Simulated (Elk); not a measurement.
Band table of CdI2

```
cell (Å)
  4.2440 0.0000 0.0000
  -2.1220 3.6754 0.0000
  0.0000 0.0000 6.8590
atom  nuclear charge  fractional position
  1  48.00  0.0000 0.0000 0.0000
  2  53.00  0.3333 0.6667 0.2492
  3  53.00  0.6667 0.3333 0.7508
```

The cell is entry 1539851 of the Crystallography Open Database, unrelaxed.

Level of theory: DFT with PBE, scalar-relativistic, in Elk 11.2.3 (with local patches); a Γ-centred 9×9×5 k mesh, Fermi–Dirac smearing of 0.054 eV, R·Kmax = 7.5, lmax = 8, sphere radii Cd 2.68, I 2.68 bohr, no spin polarisation. all-electron APW+lo with Dirac cores.

This run: 0.6 electrons a cell added on a uniform background.

Spin–orbit coupling is left out of the bands (the Dirac cores keep it), which matters for the heavy atoms. Elk's basis wasn't converged run by run.

Path points, in fractions of the reciprocal vectors: Γ (0.000, 0.000, 0.000), M (0.500, 0.000, 0.000), K (0.333, 0.333, 0.000), A (0.000, 0.000, 0.500), L (0.500, 0.000, 0.500), H (0.333, 0.333, 0.500). Levels in eV from the Fermi level; bands 14 to 34, counted from the lowest band of the run. The gap is zero.

```
# k(1/Å) point b14 b15 b16 b17 b18 b19 b20 b21 b22 b23 b24 b25 b26 b27 b28 b29 b30 b31 b32 b33 b34
0.000 Γ -15.03 -14.31 -10.09 -10.09 -9.98 -9.87 -9.87 -6.66 -3.21 -3.21 -3.06 -3.05 -3.05 -0.44 1.48 3.47 3.47 5.43 6.08 6.29 6.29
0.171 - -14.98 -14.30 -10.08 -10.07 -9.97 -9.88 -9.87 -6.61 -3.79 -3.44 -3.35 -3.01 -2.96 0.00 1.88 3.01 3.61 5.40 5.67 5.89 6.33
0.342 - -14.84 -14.28 -10.06 -10.01 -9.93 -9.89 -9.87 -6.48 -4.69 -4.01 -3.79 -3.05 -2.93 0.52 2.14 3.11 3.84 4.47 4.95 6.10 6.32
0.513 - -14.65 -14.26 -10.05 -9.98 -9.90 -9.85 -9.85 -6.41 -5.34 -4.67 -4.12 -3.20 -2.96 0.30 2.17 3.35 3.81 4.19 5.23 6.05 6.99
0.684 - -14.46 -14.27 -10.05 -9.98 -9.89 -9.82 -9.76 -6.59 -5.58 -4.98 -4.36 -3.47 -3.01 -0.07 2.09 3.02 3.66 4.54 5.86 6.45 8.21
0.855 M -14.34 -14.31 -10.05 -9.98 -9.89 -9.80 -9.72 -6.71 -5.68 -4.95 -4.44 -3.64 -3.02 -0.20 2.03 2.88 3.60 4.71 6.11 6.66 8.21
0.978 - -14.34 -14.30 -10.04 -9.97 -9.88 -9.81 -9.73 -6.70 -5.64 -4.91 -4.56 -3.66 -3.22 -0.14 2.32 2.92 3.72 4.72 6.00 6.64 8.39
1.102 - -14.32 -14.28 -10.01 -9.95 -9.88 -9.82 -9.76 -6.69 -5.50 -4.81 -4.80 -3.73 -3.67 -0.10 3.04 3.23 3.93 4.73 5.71 6.44 8.10
1.225 - -14.30 -14.27 -9.97 -9.93 -9.87 -9.84 -9.81 -6.69 -5.28 -5.02 -4.73 -4.07 -3.86 -0.16 3.82 3.90 4.10 4.81 5.35 5.94 7.68
1.348 K -14.28 -14.28 -9.93 -9.93 -9.86 -9.84 -9.84 -6.70 -5.09 -5.09 -4.85 -4.04 -4.04 -0.20 4.14 4.14 4.36 5.01 5.36 5.36 7.61
1.513 - -14.34 -14.25 -9.98 -9.93 -9.87 -9.82 -9.82 -6.65 -5.31 -5.07 -4.51 -4.23 -3.69 -0.09 3.91 3.98 4.08 4.46 5.05 5.91 7.69
1.677 - -14.48 -14.25 -10.03 -9.93 -9.89 -9.83 -9.82 -6.49 -5.30 -5.16 -4.05 -4.05 -3.32 0.20 3.39 3.70 3.91 4.04 4.45 6.27 7.56
1.842 - -14.67 -14.26 -10.05 -9.95 -9.91 -9.87 -9.85 -6.39 -5.07 -4.92 -3.65 -3.65 -3.07 0.53 2.80 3.34 3.78 4.14 4.27 6.52 6.97
2.006 - -14.85 -14.28 -10.07 -10.01 -9.94 -9.89 -9.87 -6.49 -4.49 -4.27 -3.35 -3.28 -2.97 0.55 2.55 2.63 3.81 4.66 4.78 6.13 6.37
2.171 - -14.98 -14.30 -10.08 -10.07 -9.97 -9.88 -9.87 -6.61 -3.71 -3.56 -3.17 -3.06 -2.97 -0.03 1.87 3.02 3.61 5.48 5.65 5.87 6.34
2.335 Γ -15.03 -14.31 -10.09 -10.09 -9.98 -9.87 -9.87 -6.66 -3.21 -3.21 -3.06 -3.05 -3.05 -0.44 1.48 3.47 3.47 5.43 6.08 6.29 6.29
2.488 - -14.99 -14.36 -10.09 -10.09 -9.98 -9.88 -9.88 -6.52 -3.44 -3.26 -3.26 -3.00 -3.00 -0.10 1.51 3.41 3.41 5.41 5.63 6.03 6.03
2.641 - -14.91 -14.47 -10.09 -10.09 -9.97 -9.88 -9.88 -6.15 -4.16 -3.32 -3.32 -2.93 -2.93 0.47 1.54 3.30 3.30 4.99 5.42 5.71 5.71
2.793 A -14.85 -14.55 -10.09 -10.09 -9.96 -9.87 -9.87 -5.86 -4.58 -3.34 -3.34 -2.90 -2.90 0.75 1.54 3.25 3.25 4.76 5.35 5.59 5.59
2.936 - -14.81 -14.53 -10.08 -10.08 -9.96 -9.88 -9.87 -5.89 -4.55 -3.52 -3.40 -3.15 -2.94 0.77 1.84 3.20 3.39 4.75 4.93 5.72 5.88
3.078 - -14.72 -14.49 -10.07 -10.05 -9.94 -9.88 -9.87 -6.02 -4.53 -3.91 -3.60 -3.57 -3.05 0.62 2.37 3.43 3.74 4.31 4.93 5.72 6.09
3.221 - -14.60 -14.44 -10.06 -10.00 -9.91 -9.89 -9.86 -6.24 -4.94 -4.06 -3.81 -3.80 -3.17 0.25 2.50 3.55 4.12 4.33 5.04 5.77 6.61
3.363 - -14.47 -14.37 -10.05 -9.98 -9.89 -9.84 -9.84 -6.52 -5.54 -4.12 -4.02 -3.67 -3.27 -0.13 2.25 3.32 3.96 4.35 6.11 6.30 6.95
3.506 - -14.39 -14.30 -10.05 -9.99 -9.88 -9.81 -9.77 -6.74 -5.98 -4.17 -4.14 -3.49 -3.34 -0.40 2.00 2.97 3.74 4.43 6.45 6.66 7.42
3.648 L -14.37 -14.27 -10.05 -9.99 -9.88 -9.81 -9.73 -6.82 -6.14 -4.23 -4.14 -3.42 -3.36 -0.49 1.91 2.83 3.66 4.44 6.38 6.72 7.46
3.771 - -14.36 -14.27 -10.04 -9.98 -9.87 -9.81 -9.74 -6.79 -6.10 -4.49 -4.26 -3.36 -3.32 -0.31 2.04 3.01 3.63 4.28 5.78 7.03 7.62
3.895 - -14.33 -14.27 -10.00 -9.96 -9.87 -9.82 -9.76 -6.71 -5.96 -4.98 -4.60 -3.32 -3.21 0.11 2.30 3.19 3.55 4.54 4.97 7.02 7.23
4.018 - -14.30 -14.27 -9.95 -9.93 -9.86 -9.84 -9.80 -6.60 -5.76 -5.41 -5.00 -3.24 -3.16 0.50 2.49 2.72 4.15 4.54 5.26 6.38 6.69
4.142 H -14.27 -14.27 -9.92 -9.92 -9.85 -9.84 -9.84 -6.54 -5.60 -5.60 -5.23 -3.18 -3.18 0.64 2.55 2.55 4.05 4.85 6.03 6.03 6.21
4.306 - -14.30 -14.29 -9.97 -9.93 -9.87 -9.82 -9.82 -6.59 -5.69 -5.37 -4.92 -3.28 -3.19 0.51 2.49 2.82 4.22 4.54 5.63 5.68 6.14
4.471 - -14.38 -14.35 -10.01 -9.94 -9.89 -9.85 -9.83 -6.53 -5.54 -4.88 -4.48 -3.39 -3.34 0.40 2.60 3.27 3.96 4.45 5.53 5.56 5.65
4.635 - -14.53 -14.41 -10.04 -9.97 -9.91 -9.88 -9.85 -6.32 -5.06 -4.38 -4.13 -3.51 -3.38 0.44 2.81 3.60 3.67 4.27 5.05 5.97 6.00
4.800 - -14.69 -14.48 -10.06 -10.03 -9.93 -9.89 -9.87 -6.07 -4.56 -3.96 -3.93 -3.45 -3.18 0.63 2.57 3.45 3.69 4.27 4.99 5.69 6.19
4.964 - -14.80 -14.53 -10.08 -10.07 -9.96 -9.88 -9.87 -5.91 -4.54 -3.55 -3.46 -3.19 -2.97 0.77 1.93 3.20 3.44 4.65 4.96 5.77 5.87
5.129 A -14.85 -14.55 -10.09 -10.09 -9.96 -9.87 -9.87 -5.86 -4.58 -3.34 -3.34 -2.90 -2.90 0.75 1.54 3.25 3.25 4.76 5.35 5.59 5.59
```

Timing: the Elk run behind this (3 atoms in its input) took 53 s of wall time on one thread of Arm Neoverse V1. Command: `OMP_NUM_THREADS=1 elk`. The host was shared with other jobs.
